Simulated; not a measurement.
# CuPd (R-3m) in the unnamed code: a series of runs

Runs on CuPd. Level: HSE06. Tasks: single point, equation of state.

Everything below comes from runs of the unnamed code. Logs are shortened: lines on timing, memory, paths and dates and some standing lists are left out, and cuts for length are marked.

## (1) The structure

The structure is trigonal, space group R-3m (No. 166). The conventional cell has a = 2.709 Å, b = 2.709 Å, c = 12.657 Å, α = 90.00°, β = 90.00°, γ = 120.00°. Around Pd (site symmetry -3m) lie 6 Cu at 2.63 Å and 6 Pd at 2.71 Å. Around Cu (site symmetry -3m) lie 6 Pd at 2.63 Å and 6 Cu at 2.71 Å.

The cell comes from a database or a generator and needn't be the stable form of this composition.

## (2) Single point, HSE06, 12.60 Å³/atom (volume scaled by 0.94)

Input file input:

```
crystal:
  lattice:
    - [1.3269244229, 0.7661001727, 4.132829516]
    - [-1.3269244229, 0.7661001727, 4.132829516]
    - [0.0, -1.5322003455, 4.132829516]
  atoms:
    - { symbol: Pd, position: [0.5, 0.5, 0.5] }
    - { symbol: Cu, position: [0.0, 0.0, 0.0] }
hamiltonian:
  xc: hse06
  pseudopotentials: { kind: paw }
kpoints:
  mp_grid: { grid: [8, 8, 8] }
scf:
  occupations: { method: fermi_dirac, width: 0.05 }
output:
  forces: true
  stress: true
  eigenvalues: true
```

Potentials or basis: unnamed-code PAW.

Output:

```text
Warning: output.stress: scf.convergence.dr2_threshold = 1e-7 eV (the SCF's general default) is looser than the 2e-10 eV advised for a printed stress (1e-10 eV for each atom of the cell: 2). What an SCF threshold leaves in a stress goes as its square root, and in the free energy as the threshold itself, and one threshold admits the most on a small cell: of the crystals measured, under no hybrid functional and no lock of the moments, on runs that ended without the residual-converged pass, on stresses that held no estimate of that error, the worst erred by over 100 MPa in a component at 1e-7 eV an atom and by under 5 at 1e-10. Set scf.convergence.dr2_threshold to 2e-10 eV or tighter. The threshold is an SCF's pass mark: one that does not reach it within its budget of iterations ends unconverged, or closes short of it on a stop that the run arms, and scf.convergence.dr2_threshold's page says what that costs each kind of run
Warning: output.stress: scf.exx.energy_threshold = 1e-6 eV is looser than the 2e-8 eV advised for a stress under a hybrid functional (1e-8 eV for each atom of the cell: 2). Every SCF of the exchange loop can meet its threshold on dr2 while the loop round them stops early: no threshold on dr2 bounds what that leaves in the stress. Set scf.exx.energy_threshold to 2e-8 eV or tighter. The threshold is the loop's pass mark: a loop that does not reach it within its budget of cycles ends unconverged, and scf.exx.energy_threshold's page has the law
basis.fft_grid_basis auto: the FFT boxes are laid along the combinations [[1, 0, -1], [0, 1, -1], [0, 0, 1]] of the cell's own vectors, 2.654, 2.654 and 4.408 Å long. The dense box has 18×18×30 points. Along the cell's own vectors, as sized, it would have 30×30×30, 2.78 times as many. Of the 12 symmetry operations that the crystal satisfies within crystal.symmetry.tolerance (time reversal apart; of a slab, those that keep its plane) the dense box along the cell's own vectors carries 12, and the one as laid loses 8 of those. basis.fft_grid_basis: typed keeps the cell's own vectors: state it where this run's energies or levels are differenced outside the engine with another run's, or held beside a run that keeps those vectors.
GPUs: using 1 of 1 available (devices: 1).
Engine: dft, x86_64-unknown-linux-gnu
Pseudopotentials: kind: paw
Pseudopotential: Pd, paw, valence charge 18, recommended cutoff 420 eV (normal), Pd.paw
Pseudopotential: Cu, paw, valence charge 19, recommended cutoff 420 eV (normal), Cu.paw
Functional definition: HSE06
  parameter a = 0.25
  parameter omega = 0.11/bohr
  exchange = pbe_x - a*pbe_x_sr(omega) + a*exact_x_sr(omega)
  correlation = pbe_c
device memory: the entry about to start is reckoned to put 0.9 GiB on a device that reports 51.5 GiB free (of which the cap on the GPU budget leaves the run 18.0 GiB)
GPU FFT provider: cuFFT
GPU libraries: cuBLAS 13.8.2, cuFFT 12.4.0, cuSOLVER 12.3.4
Crystal: 2 atoms, lattice volume = 25.208 Å³
Basis set: ecut = 420 eV, 511 PW (Γ), FFT grids on a1−a3, a2−a3, a3, exchange–correlation on 36×36×60 points (8 copies of the dense FFT grid, shifted against one another)
Bands: 23, of which v1, the nominal top of the filled ones, is band 19 counted from 1 (18 counted from 0)
Symmetry: 12 space group operations
Space group: R-3m (ITA 166), of the structure as read, at distance tolerance 2.9e-5 Å
k-points: 65 of 512
Non-local potential: Pd, projectors of the file, l = 0: 2, l = 1: 2, l = 2: 2, l = 3: 1
Non-local potential: Cu, projectors of the file, l = 0: 3, l = 1: 2, l = 2: 3, l = 3: 1
PAW form: soft (Blöchl's): semilocal exchange-correlation on the pseudo side does not see the compensation charge
PAW frozen core: Pd, regenerated for the run's functional, and the local potential with it (the file was generated under x = pbe(κ = 0.804, μ = 0.2195149727645171), c = pbe(β = 0.06672455060314922))
PAW frozen core: Cu, regenerated for the run's functional, and the local potential with it (the file was generated under x = pbe(κ = 0.804, μ = 0.2195149727645171), c = pbe(β = 0.06672455060314922))
PAW one-centre angular grid: Pd, 590 points (default); XC on 64 Gauss nodes
PAW one-centre angular grid: Cu, 590 points (default); XC on 64 Gauss nodes
Initial density: superposition of atomic densities (neutral atoms: chi_scale 0, normalization atom), corrected by the library's trained network
Initial wavefunctions: pseudopotential atomic-orbital guess
GPU buffer pool allocated for 9720 grid points (all kernels)
GPU transforms: local potential and band sums: pruned to the plane-wave sphere, on 18×18×30
Functional: x = pbe(κ = 0.804, μ = 0.2195149727645171), c = pbe(β = 0.06672455060314922), warm-up for x = pbe(κ = 0.804, μ = 0.2195149727645171) + 0.25 (exact − pbe) at short range (hse, ω = 0.20786987370883472 Å⁻¹), c = pbe(β = 0.06672455060314922); HSE06 as pw.x's `hse` composes it (authors' and Libxc's form: `xc: wpbeh`)
SCF iter   1: F=—  HF=-13598.064287 eV  |F-HF|=—  |Δ(HF+E_count)|=         —  Δρ=9.05e-3  dr2=2.38e-2  ethr=1.77e-3  ⟨swp⟩=9.3  Hψ=6604  notcnv=0
preconditioner: auto → none  [metal: Δε(μ)=0.033 eV  Ē_g=11.295 eV  σ=0.050 eV  W_gap=0.17  n_scr=8 (ndim 8)  ℏωp=33.9 eV  f_vac=0.000  D(μ)=1.71/eV (n_scr^D=22)  sad-step TF]
SCF iter   2: F=—  HF=-13598.063179 eV  |F-HF|=—  |Δ(HF+E_count)|=   1.11e-3  Δρ=6.10e-3  dr2=1.42e-2  ethr=6.44e-5  ⟨swp⟩=4.0  Hψ=3157  notcnv=0  defer=53
iter 3 solved again at ethr=9.19e-7 eV; its pass at ethr=3.84e-5 eV (dr2=3.40e-4 eV) is discarded
SCF iter   3: F=—  HF=-13598.061194 eV  |F-HF|=—  |Δ(HF+E_count)|=   1.98e-3  Δρ=1.41e-3  dr2=3.28e-4  ethr=9.19e-7  ⟨swp⟩=2.6  Hψ=6042  notcnv=0  defer=3
SCF iter   4: F=—  HF=-13598.061166 eV  |F-HF|=—  |Δ(HF+E_count)|=   2.82e-5  Δρ=9.85e-4  dr2=1.24e-4  ethr=8.86e-7  ⟨swp⟩=3.4  Hψ=3409  notcnv=0  defer=1
[... 33 lines left out ...]
Exchange kernel: α = 0.2500, screened, ω = 0.2079 Å⁻¹, Wigner–Seitz truncation, v(0) = 1046.1578 eV·Å³, q-mesh 8×8×8, nearest image of the exchange supercell L = 21.23 Å, pair-density grid 16×16×30, without the augmentation charges, whose exchange is taken in its separable form by FFT convolution over the k-point mesh (the finest that the files' search goes to), smooth part of the exact exchange by density-matrix convolution in up to 4.75 GiB of GPU memory as planned if the GPU has room (build and FFT work areas not counted)
Frozen-core exchange: fock
SCF iter   1: F=—  HF=-13599.620949 eV  |F-HF|=—  |Δ(HF+E_count)|=         —  Δρ=2.59e-4  dr2=1.81e-5  ethr=2.11e-6  ⟨swp⟩=4.0  Hψ=3390  notcnv=0
preconditioner: auto → none  [metal: Δε(μ)=0.061 eV  Ē_g=13.284 eV  σ=0.050 eV  W_gap=0.29  n_scr=8 (ndim 8)  ℏωp=33.9 eV  f_vac=0.000  D(μ)=1.13/eV (n_scr^D=8)]
SCF iter   2: F=—  HF=-13599.620947 eV  |F-HF|=—  |Δ(HF+E_count)|=   1.87e-6  Δρ=6.97e-5  dr2=4.14e-7  ethr=3.75e-8  ⟨swp⟩=3.5  Hψ=3548  notcnv=0
SCF iter   3: F=—  HF=-13599.620948 eV  |F-HF|=—  |Δ(HF+E_count)|=   1.06e-6  Δρ=3.08e-5  dr2=2.01e-7  ethr=5.53e-10  ⟨swp⟩=4.4  Hψ=4393  notcnv=0  defer=4
SCF iter   4: F=-13599.620948 eV  HF=-13599.620948 eV  |F-HF|=1.05e-9  |Δ(HF+E_count)|=   4.17e-8  Δρ=2.35e-6  dr2=8.31e-9  ethr=4.72e-10  ⟨swp⟩=3.0  Hψ=2831  notcnv=0
SCF 3 converged in 4 iterations: F = -13599.620948 eV  dr2 = 8.31e-9
  Residual-converged pass: ⟨swp⟩=3.0  Hψ=3660  notcnv=0  max |occ|·‖R‖ = 2.3e-6 eV (tolerance 2.4e-6 eV)  dr2=8.65e-9  dr2_onsite=1.07e-9  max |Δocc| = 8.3e-11
hybrid outer 2: dexx = +1.932e-6 eV, tail = 1.31e-7 eV, Δε = 9.19e-3 eV (about 3.78e-4 eV left of the loop's levels)
GPU FFT provider: cuFFT
GPU libraries: cuBLAS 13.8.2, cuFFT 12.4.0, cuSOLVER 12.3.4
GPU buffer pool allocated for 9720 grid points (all kernels)
GPU transforms: local potential and band sums: pruned to the plane-wave sphere, on 18×18×30
Exchange kernel: α = 0.2500, screened, ω = 0.2079 Å⁻¹, Wigner–Seitz truncation, v(0) = 1046.1578 eV·Å³, q-mesh 8×8×8, nearest image of the exchange supercell L = 21.23 Å, pair-density grid 16×16×30, without the augmentation charges, whose exchange is taken in its separable form by FFT convolution over the k-point mesh (the finest that the files' search goes to), smooth part of the exact exchange by density-matrix convolution in up to 4.75 GiB of GPU memory as planned if the GPU has room (build and FFT work areas not counted)
Frozen-core exchange: fock
SCF iter   1: F=—  HF=-13599.620949 eV  |F-HF|=—  |Δ(HF+E_count)|=         —  Δρ=1.38e-5  dr2=3.57e-8  ethr=1.77e-9  ⟨swp⟩=5.2  Hψ=3490  notcnv=0
preconditioner: auto → none  [metal: Δε(μ)=0.060 eV  Ē_g=13.283 eV  σ=0.050 eV  W_gap=0.29  n_scr=8 (ndim 8)  ℏωp=33.9 eV  f_vac=0.000  D(μ)=1.13/eV (n_scr^D=8)]
SCF iter   2: F=-13599.620949 eV  HF=-13599.620949 eV  |F-HF|=7.28e-11  |Δ(HF+E_count)|=   7.97e-9  Δρ=1.17e-6  dr2=1.12e-9  ethr=8.19e-11  ⟨swp⟩=3.0  Hψ=3118  notcnv=0
SCF 4 converged in 2 iterations: F = -13599.620949 eV  dr2 = 1.12e-9
  Residual-converged pass: ⟨swp⟩=3.0  Hψ=3353  notcnv=0  max |occ|·‖R‖ = 2.3e-6 eV (tolerance 2.4e-6 eV)  dr2=1.13e-9  dr2_onsite=1.62e-10  max |Δocc| = 1.6e-11
hybrid outer 3: dexx = +4.191e-9 eV, tail = 2.69e-9 eV, Δε = 2.70e-4 eV (about 5.41e-5 eV left of the loop's levels), ΔF = 5.05e-29 eV/Å (tail 2.29e-29)
hybrid SCF converged: 3 outer / 14 inner (+8 warm-up), last move |dexx| = 4.19e-9 eV, tail = 2.69e-9 eV
Stability not checked: this state was not tested for a lower state beside it, because the functional holds exact exchange (a hybrid, or Hartree-Fock), whose exchange loop this test does not read (fock_operator; see scf.lower_state_search)
Free energy (F): -13599.620949 eV
Frozen-core exchange: fock
Harris-Foulkes:  -13599.620949 eV  (|F-HF|=7.28e-11)
Internal energy: -13599.611864 eV  (E = F + TS)
E sigma→0 (E₀):  -13599.616406 eV
Entropy (-TS):   -0.009085 eV (-4.542 meV/atom)
Fermi energy:    18.910416 eV
--- Per-component energies (eV) ---
  E_band       = -541.017824
  E_kinetic    = 820.605281
  E_local      = -5745.308444  (includes V_loc(G=0)·N_el)
  E_nonlocal   = 621.685920
  E_hartree    = 2507.478062
  E_xc         = -207.616699
  E_vxc        = -260.775827  (∫ρ·V_xc dr)
  E_exx        = -180.238855  (= α·E_x^exact, valence–valence)
  E_paw        = -5298.889802  (= ΣΔE_a)
  E_vpaw       = -631.703282  (= ΣTr[D̂ρ^β])
  E_aug_tail   = 0.000401  (compensation charges beyond the density's cutoff)
  E_ewald      = -6116.546525
  E_core_change = -0.781205  (= ΣΔE_core)
  E_smearing   = -0.009085  (= −TS)
  E_closure    = 0.000002  (closes the sum)
  Σ components = -13599.620949   (vs F -13599.620949, Δ=0.00e0)
--- Forces (eV/Å), atoms counted from 1 ---
  atom   1  Pd     0.00000000     0.00000000    -0.00000000
  atom   2  Cu     0.00000000     0.00000000     0.00000000
  max |Σ_I F_I| component: 5.05e-29 eV/Å
--- Stress (GPa, compression-positive) ---
       14.723526       0.000000       0.000000
        0.000000      14.723526      -0.000000
        0.000000      -0.000000      15.019734
  P = ⅓ Tr σ = 14.8223 GPa (148.223 kbar)
--- Band table (eV; the first three rows and the last of 65) ---
  k-point 0: bands = ["-98.5363", "-69.6595", "-54.3629", "-54.3146", "-54.3146", "-34.0101", "-33.7891", "-33.7891", "10.0178", "12.6761", "14.9971", "14.9971", "15.2450", "15.2450", "15.5584", "16.5303", "16.5303", "18.1350", "18.1350", "20.1656", "27.3594", "37.6414", "40.3790"]
  k-point 1: bands = ["-98.5353", "-69.6496", "-54.3619", "-54.3239", "-54.3173", "-34.0011", "-33.8697", "-33.8092", "10.5950", "13.0693", "14.7662", "15.0644", "15.2760", "15.4054", "15.6759", "16.3635", "16.6694", "16.8092", "17.9778", "21.9628", "27.5658", "36.9623", "38.7920"]
  k-point 2: bands = ["-98.5330", "-69.6255", "-54.3597", "-54.3465", "-54.3236", "-34.0627", "-33.9792", "-33.8576", "12.0577", "13.6280", "14.4659", "14.6786", "15.5771", "15.6283", "15.6838", "15.9313", "16.6735", "17.2806", "17.6443", "24.3126", "28.4995", "32.2019", "37.0995"]
  k-point 64: bands = ["-98.5362", "-69.6598", "-54.3610", "-54.3145", "-54.3145", "-34.0110", "-33.7890", "-33.7890", "12.2790", "12.3479", "15.3492", "15.4668", "15.4668", "15.4883", "15.5487", "15.5487", "16.2558", "16.2558", "17.4160", "17.4160", "34.4735", "37.5238", "38.2840"]
```

Wall time 45 s (1 × NVIDIA H100 80GB HBM3 with 2 threads of AMD EPYC 7R13 (Zen 3), shared host); peak memory 3.4 GiB.

What came out:

```yaml
Free_energy: -13599.6209 eV
Pressure: 14.8 GPa
Band_gap_on_the_k_mesh: none (metal or under the smearing width)
```

Caveat: the pressure holds a Pulay correction of +0.4 GPa for the finite cutoff; the PAW data sets come from PBE, with cores solved anew for the run's functional, which leaves a small shift of forces and pressure; the thresholds are loose for stress.

## (3) Single point, HSE06, 12.87 Å³/atom (volume scaled by 0.96)

Edit input of step 2 so:

```diff
@@ -2,5 +2,5 @@
   lattice:
-    - [1.3269244229, 0.7661001727, 4.132829516]
-    - [-1.3269244229, 0.7661001727, 4.132829516]
-    - [0.0, -1.5322003455, 4.132829516]
+    - [1.336269269, 0.7714954221, 4.1619349081]
+    - [-1.336269269, 0.7714954221, 4.1619349081]
+    - [0.0, -1.5429908443, 4.1619349081]
   atoms:
```

Potentials or basis: unnamed-code PAW.

Wall time 37 s (1 × NVIDIA H100 80GB HBM3 with 2 threads of AMD EPYC 7R13 (Zen 3), shared host); peak memory 3.4 GiB.

Results (log left out):

```
Free energy            : -13599.6628 eV
Pressure               : 10.3 GPa
Band gap on the k mesh : none (metal or under the smearing width)
```

Caveat: the pressure holds a Pulay correction of +0.4 GPa for the finite cutoff; the PAW data sets come from PBE, with cores solved anew for the run's functional, which leaves a small shift of forces and pressure; the thresholds are loose for stress.

## (4) Single point, HSE06, 13.14 Å³/atom (volume scaled by 0.98)

Edit input of step 3 so:

```diff
@@ -2,5 +2,5 @@
   lattice:
-    - [1.336269269, 0.7714954221, 4.1619349081]
-    - [-1.336269269, 0.7714954221, 4.1619349081]
-    - [0.0, -1.5429908443, 4.1619349081]
+    - [1.3454852103, 0.7768162483, 4.1906388145]
+    - [-1.3454852103, 0.7768162483, 4.1906388145]
+    - [0.0, -1.5536324968, 4.1906388145]
   atoms:
```

Run time: 28 s. Hardware: 1 × NVIDIA H100 80GB HBM3 with 2 threads of AMD EPYC 7R13 (Zen 3), shared host; peak memory 3.4 GiB.

It converged, with:

```
Free energy            : -13599.6904 eV
Pressure               : 6.3 GPa
Band gap on the k mesh : none (metal or under the smearing width)
```

Caveat: the pressure holds a Pulay correction of +0.4 GPa for the finite cutoff; the PAW data sets come from PBE, with cores solved anew for the run's functional, which leaves a small shift of forces and pressure; the thresholds are loose for stress.

## (5) Single point, HSE06, 13.41 Å³/atom

Edit input of step 4 so:

```diff
@@ -2,5 +2,5 @@
   lattice:
-    - [1.3454852103, 0.7768162483, 4.1906388145]
-    - [-1.3454852103, 0.7768162483, 4.1906388145]
-    - [0.0, -1.5536324968, 4.1906388145]
+    - [1.3545766024, 0.782065166, 4.2189548006]
+    - [-1.3545766024, 0.782065166, 4.2189548006]
+    - [0.0, -1.5641303321, 4.2189548006]
   atoms:
```

Run time: 30 s. Hardware: 1 × NVIDIA H100 80GB HBM3 with 2 threads of AMD EPYC 7R13 (Zen 3), shared host; peak memory 3.4 GiB.

The run converged. Its results:

- Free energy: -13599.7054 eV
- Pressure: 2.7 GPa
- Band gap on the k mesh: none (metal or under the smearing width)

Caveat: the pressure holds a Pulay correction of +0.3 GPa for the finite cutoff; the PAW data sets come from PBE, with cores solved anew for the run's functional, which leaves a small shift of forces and pressure; the thresholds are loose for stress.

## (6) Single point, HSE06, 13.68 Å³/atom (volume scaled by 1.02)

Edit input of step 5 so:

```diff
@@ -2,5 +2,5 @@
   lattice:
-    - [1.3545766024, 0.782065166, 4.2189548006]
-    - [-1.3545766024, 0.782065166, 4.2189548006]
-    - [0.0, -1.5641303321, 4.2189548006]
+    - [1.3635475698, 0.7872445565, 4.2468957129]
+    - [-1.3635475698, 0.7872445565, 4.2468957129]
+    - [0.0, -1.574489113, 4.2468957129]
   atoms:
```

Potentials or basis: unnamed-code PAW.

Run time: 29 s. Hardware: 1 × NVIDIA H100 80GB HBM3 with 2 threads of AMD EPYC 7R13 (Zen 3), shared host; peak memory 3.4 GiB.

Results (log left out):

- Free energy: -13599.7094 eV
- Pressure: -0.4 GPa
- Band gap on the k mesh: none (metal or under the smearing width)

Caveat: the pressure holds a Pulay correction of +0.3 GPa for the finite cutoff; the PAW data sets come from PBE, with cores solved anew for the run's functional, which leaves a small shift of forces and pressure; the thresholds are loose for stress.

## (7) Single point, HSE06, 13.94 Å³/atom (volume scaled by 1.04)

Edit input of step 6 so:

```diff
@@ -2,5 +2,5 @@
   lattice:
-    - [1.3635475698, 0.7872445565, 4.2468957129]
-    - [-1.3635475698, 0.7872445565, 4.2468957129]
-    - [0.0, -1.574489113, 4.2468957129]
+    - [1.3724020229, 0.7923566773, 4.2744737305]
+    - [-1.3724020229, 0.7923566773, 4.2744737305]
+    - [0.0, -1.5847133548, 4.2744737305]
   atoms:
```

It took 32 s on 1 × NVIDIA H100 80GB HBM3 with 2 threads of AMD EPYC 7R13 (Zen 3), shared host; peak memory 3.6 GiB.

Results (log left out):

```yaml
Free_energy: -13599.7035 eV
Pressure: -3.1 GPa
Band_gap_on_the_k_mesh: none (metal or under the smearing width)
```

Caveat: the pressure holds a Pulay correction of +0.3 GPa for the finite cutoff; the PAW data sets come from PBE, with cores solved anew for the run's functional, which leaves a small shift of forces and pressure; the thresholds are loose for stress.

## (8) Single point, HSE06, 14.21 Å³/atom (volume scaled by 1.06)

Edit input of step 7 so:

```diff
@@ -2,5 +2,5 @@
   lattice:
-    - [1.3724020229, 0.7923566773, 4.2744737305]
-    - [-1.3724020229, 0.7923566773, 4.2744737305]
-    - [0.0, -1.5847133548, 4.2744737305]
+    - [1.3811436728, 0.7974036712, 4.3017004119]
+    - [-1.3811436728, 0.7974036712, 4.3017004119]
+    - [0.0, -1.5948073425, 4.3017004119]
   atoms:
@@ -19 +19,5 @@
   eigenvalues: true
+  write_density: true
+  write_potential: true
+  elf: true
+  volumetric_format: npy
```

Wall time 33 s (1 × NVIDIA H100 80GB HBM3 with 2 threads of AMD EPYC 7R13 (Zen 3), shared host); peak memory 3.7 GiB.

Results (log left out):

| Item | Value |
| --- | --- |
| Free energy | -13599.6890 eV |
| Pressure | -5.5 GPa |
| Band gap on the k mesh | none (metal or under the smearing width) |

Caveat: the pressure holds a Pulay correction of +0.3 GPa for the finite cutoff; the PAW data sets come from PBE, with cores solved anew for the run's functional, which leaves a small shift of forces and pressure; the thresholds are loose for stress.

## (9) Equation of state, HSE06

Potentials or basis: unnamed-code PAW.

This step only gathers the single runs of the series.

What came out:

| Item | Value |
| --- | --- |
| Equilibrium volume | 13.64 Å³/atom |
| Bulk modulus at fixed shape and positions | 151 GPa |
| Pressure derivative of the bulk modulus | 5.4 |

Energy against volume, from the lowest point:
| volume (Å³/atom) | energy (meV/atom) |
| --- | --- |
| 12.604 | 44.21 |
| 12.872 | 23.26 |
| 13.140 | 9.47 |
| 13.408 | 1.96 |
| 13.676 | 0.00 |
| 13.945 | 2.95 |
| 14.213 | 10.19 |

Caveat: the cell was scaled at fixed shape and fractional positions, which overstates the stiffness of a crystal with free parameters, most of all of layers and chains; the PAW data sets were made with another functional, which shifts forces and pressure a little.
